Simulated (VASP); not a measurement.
**TaP: band structure with RPBE**

TaP:

```
Ta P
1.0
    -1.66250    1.66250    5.70070
     1.66250   -1.66250    5.70070
     1.66250    1.66250   -5.70070
Ta P
2 2
Direct
  0.74958 0.74958 0.00000
  0.49958 0.99958 0.50000
  0.16642 0.16642 0.00000
  0.91642 0.41642 0.50000
```

The cell is a database's computed one.

```json
{"Program": "VASP 6.6.1", "Task": "band structure", "Functional": "RPBE", "Potentials or basis": "VASP PAW PBE potentials, release 64 (Ta_pv, P)", "Cutoff": "520 eV", "k mesh": "11 × 11 × 11", "Occupations": "fermi-dirac, width 0.05 eV", "Spin": "no spin polarisation", "Further INCAR settings": "ALGO = Normal; EDIFF = 1e-07; NBANDS = 24"}
```

```json
{"Band gap along the path": "none (metal or under the smearing width)"}
```

Levels at the corners of the path, in eV from the Fermi level:
| point | band 12 | band 13 | band 14 | band 15 | band 16 | band 17 | band 18 | band 19 | band 20 | band 21 |
| --- | --- | --- | --- | --- | --- | --- | --- | --- | --- | --- |
| Γ | -2.53 | -2.48 | -1.96 | -1.62 | -1.62 | 1.07 | 2.02 | 2.60 | 3.19 | 3.36 |
| X | -5.15 | -3.27 | -3.27 | -1.00 | -1.00 | 3.49 | 3.49 | 3.67 | 3.67 | 4.32 |
| X | -5.15 | -3.27 | -3.27 | -1.00 | -1.00 | 3.49 | 3.49 | 3.67 | 3.67 | 4.32 |
| Y | -5.10 | -3.24 | -3.24 | -1.03 | -1.03 | 3.24 | 3.24 | 3.57 | 3.57 | 4.33 |
| Y | -5.10 | -3.24 | -3.24 | -1.03 | -1.03 | 3.24 | 3.24 | 3.57 | 3.57 | 4.33 |
| S | -3.48 | -2.56 | -2.51 | -1.85 | -0.12 | 0.07 | 1.96 | 2.53 | 3.03 | 3.38 |
| S | -3.48 | -2.56 | -2.51 | -1.85 | -0.12 | 0.07 | 1.96 | 2.53 | 3.03 | 3.38 |
| Γ | -2.53 | -2.48 | -1.96 | -1.62 | -1.62 | 1.07 | 2.02 | 2.60 | 3.19 | 3.36 |
| Γ | -2.53 | -2.48 | -1.96 | -1.62 | -1.62 | 1.07 | 2.02 | 2.60 | 3.19 | 3.36 |
| Z | -3.02 | -2.98 | -2.98 | -0.91 | -0.91 | 1.51 | 1.51 | 2.82 | 2.82 | 3.70 |
| Z | -3.02 | -2.98 | -2.98 | -0.91 | -0.91 | 1.51 | 1.51 | 2.82 | 2.82 | 3.70 |
| S1 | -3.48 | -2.56 | -2.51 | -1.85 | -0.12 | 0.07 | 1.96 | 2.53 | 3.03 | 3.38 |
| S1 | -3.48 | -2.56 | -2.51 | -1.85 | -0.12 | 0.07 | 1.96 | 2.53 | 3.03 | 3.38 |
| N | -3.51 | -2.54 | -2.40 | -1.72 | -0.27 | 0.15 | 1.53 | 2.57 | 3.07 | 3.72 |
| N | -3.51 | -2.54 | -2.40 | -1.72 | -0.27 | 0.15 | 1.53 | 2.57 | 3.07 | 3.72 |
| P | -5.09 | -3.30 | -3.30 | -1.00 | -1.00 | 3.50 | 3.50 | 3.68 | 3.68 | 4.27 |
| P | -5.09 | -3.30 | -3.30 | -1.00 | -1.00 | 3.50 | 3.50 | 3.68 | 3.68 | 4.27 |
| Y1 | -5.10 | -3.24 | -3.24 | -1.03 | -1.03 | 3.24 | 3.24 | 3.57 | 3.57 | 4.33 |
| Y1 | -5.10 | -3.24 | -3.24 | -1.03 | -1.03 | 3.24 | 3.24 | 3.57 | 3.57 | 4.33 |
| Z | -3.02 | -2.98 | -2.98 | -0.91 | -0.91 | 1.51 | 1.51 | 2.82 | 2.82 | 3.70 |
| X | -5.15 | -3.27 | -3.27 | -1.00 | -1.00 | 3.49 | 3.49 | 3.67 | 3.67 | 4.32 |
| P | -5.09 | -3.30 | -3.30 | -1.00 | -1.00 | 3.50 | 3.50 | 3.68 | 3.68 | 4.27 |

It took 19 min on 1 thread of Intel(R) Xeon(R) Platinum 8375C CPU @ 2.90GHz (Ice Lake), on a shared host, peak memory 0.41 GiB.

Caveat: the log is that of the step along the path at fixed density, whose energy, stress, charges and moments have no meaning; spin-orbit coupling is left out, which moves the levels of the heavy elements.
